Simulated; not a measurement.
Crystal: YSb.

```
Sb Y
1.0
     0.00000    3.09500    3.09500
     3.09500    0.00000    3.09500
     3.09500    3.09500    0.00000
Sb Y
1 1
Cartesian
  0.0000 0.0000 0.0000
  3.0950 3.0950 3.0950
```

Base run:

```yaml
Program: an electronic-structure code
Functional: r2SCAN
Potentials_or_basis: all-electron LAPW, scalar-relativistic
Cutoff: 183 eV (chosen from the basis error)
Basis_error_allowed: 0.001 eV/atom
k_mesh: 8 × 8 × 8
Occupations: fermi-dirac, width 0.05 eV
Spin: no spin polarisation
```

Its results: pressure 0.6 GPa.

Q: The run is repeated on the same cell with these changes: functional from r2SCAN to revPBE. What comes out?

A: Pressure 1.7 GPa.

Timing: of two timed runs behind this, the shorter took 8.6 s of wall time and the longer 11 s, on one thread of Intel Xeon Platinum 8488C (Sapphire Rapids). Shared hosts; development build.
